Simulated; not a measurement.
## Hf2Sb2Pb4O13: Electric field gradients

The cell is a computed structure from the Materials Project (it need not be an observed phase).

Space group Imm2 (No. 44); a = 7.5946, b = 7.6241, c = 10.7550 Å.

| site | Wyckoff | site symmetry | x | y | z |
| --- | --- | --- | --- | --- | --- |
| Hf | 4d | m.. | 0.0000 | 0.7492 | 0.0004 |
| Sb | 4c | .m. | 0.7506 | 0.5000 | 0.2498 |
| Pb5 | 4d | m.. | 0.5000 | 0.2492 | 0.0001 |
| Pb7 | 4c | .m. | 0.2494 | 0.0000 | 0.2494 |
| O9 | 2a | mm2 | 0.0000 | 0.0000 | 0.0774 |
| O10 | 2a | mm2 | 0.0000 | 0.0000 | 0.6799 |
| O11 | 8e | 1 | 0.7026 | 0.3092 | 0.3731 |
| O15 | 2b | mm2 | 0.5000 | 0.0000 | 0.4258 |
| O16 | 2b | mm2 | 0.0000 | 0.5000 | 0.3181 |
| O17 | 8e | 1 | 0.2998 | 0.1884 | 0.6262 |
| O21 | 2a | mm2 | 0.0000 | 0.0000 | 0.3773 |

One atom of each set is listed; the run and its k-mesh use a cell of 21 atoms with edges of 7.61, 7.61, 7.61 Å.

Method: Kohn–Sham DFT, PBE, plane waves and PAW, scalar-relativistic, 420 eV cutoff, Γ-centred 4×4×4 k-points, Fermi–Dirac smearing 0.02 eV.

Conventions: |V_zz| ≥ |V_yy| ≥ |V_xx|, η = (V_xx − V_yy)/V_zz, C_Q = eQV_zz/h.

177Hf: I = 7/2, Q = 3365 mb; ¹²³Sb: I = 7/2, Q = -692.0 mb; O-17: I = 5/2, Q = -25.58 mb. Quadrupole moments are those of Pyykkö's year-2017 table.

Question: Give the quadrupolar parameters of the distinct sites.

Answer: 

```json
{"site": "Hf", "atoms": "2", "first shell": "6 O at 2.06–2.11 Å", "V_xx, V_yy, V_zz (10²¹ V/m²)": "4.14, 9.86, -14.00", "η": "0.41", "C_Q (MHz)": "-1139"}
{"site": "Sb", "atoms": "2", "first shell": "6 O at 1.99–2.05 Å", "V_xx, V_yy, V_zz (10²¹ V/m²)": "-3.37, -4.22, 7.59", "η": "0.11", "C_Q (MHz)": "-127"}
{"site": "Pb5", "atoms": "2", "first shell": "7 O at 2.32–2.73 Å", "V_xx, V_yy, V_zz (10²¹ V/m²)": "8.80, 9.10, -17.89", "η": "0.02", "C_Q (MHz)": "–"}
{"site": "Pb7", "atoms": "2", "first shell": "7 O at 2.34–2.75 Å", "V_xx, V_yy, V_zz (10²¹ V/m²)": "4.95, 11.08, -16.04", "η": "0.38", "C_Q (MHz)": "–"}
{"site": "O9", "atoms": "1", "first shell": "2 Hf at 2.08 Å, angle 133°; also 2 Pb at 2.65 Å", "V_xx, V_yy, V_zz (10²¹ V/m²)": "0.49, 1.61, -2.10", "η": "0.53", "C_Q (MHz)": "1.30"}
{"site": "O10", "atoms": "1", "first shell": "2 Sb at 2.05 Å, angle 137°; also 2 Pb at 2.72 Å", "V_xx, V_yy, V_zz (10²¹ V/m²)": "-0.89, -8.20, 9.09", "η": "0.80", "C_Q (MHz)": "-5.62"}
{"site": "O11", "atoms": "4", "first shell": "1 Sb at 2.00 Å, 1 Hf at 2.11 Å, angle 136°; also 2 Pb at 2.68–2.73 Å", "V_xx, V_yy, V_zz (10²¹ V/m²)": "-3.22, -4.67, 7.89", "η": "0.18", "C_Q (MHz)": "-4.88"}
{"site": "O15", "atoms": "1", "first shell": "2 Hf at 2.06 Å, angle 134°; also 2 Pb at 2.69 Å", "V_xx, V_yy, V_zz (10²¹ V/m²)": "0.81, 0.99, -1.80", "η": "0.10", "C_Q (MHz)": "1.11"}
{"site": "O16", "atoms": "1", "first shell": "2 Sb at 2.03 Å, angle 138°; also 2 Pb at 2.73 Å", "V_xx, V_yy, V_zz (10²¹ V/m²)": "-1.67, -7.78, 9.46", "η": "0.65", "C_Q (MHz)": "-5.85"}
{"site": "O17", "atoms": "4", "first shell": "1 Sb at 1.99 Å, 1 Hf at 2.09 Å, angle 137°; also 2 Pb at 2.69–2.75 Å", "V_xx, V_yy, V_zz (10²¹ V/m²)": "-3.43, -4.38, 7.82", "η": "0.12", "C_Q (MHz)": "-4.83"}
{"site": "O21", "atoms": "1", "first shell": "4 Pb at 2.32–2.34 Å", "V_xx, V_yy, V_zz (10²¹ V/m²)": "-0.094, -0.15, 0.25", "η": "0.24", "C_Q (MHz)": "-0.152"}
```

At O9, O15 and O16 V_zz runs parallel to the line that joins its two neighbours (within 1°) in each case. At Pb5 and Pb7 V_zz points along its shortest bond, to O (within 7°) in each case.

Pb has no stable isotope with a ground-state quadrupole moment in the table, so no C_Q is given.

Spin–orbit coupling is left out, which by the program's warning shifts gradients at and beside heavy atoms such as Pb by some per cent, and by up to a factor of two. With these PAW files V_zz is typically within 2 to 3 % of all-electron values, but misses above 10 % occur on Sb.

The run took 82 s of wall time (81 s of CPU time) and 1.1 GiB at its peak, on 1 thread of Intel Xeon Platinum 8488C (Sapphire Rapids) (x86_64; 16 cores open to the job, memory cap 2.5 GiB, no GPU), a shared host with a load of 0.3 a core.
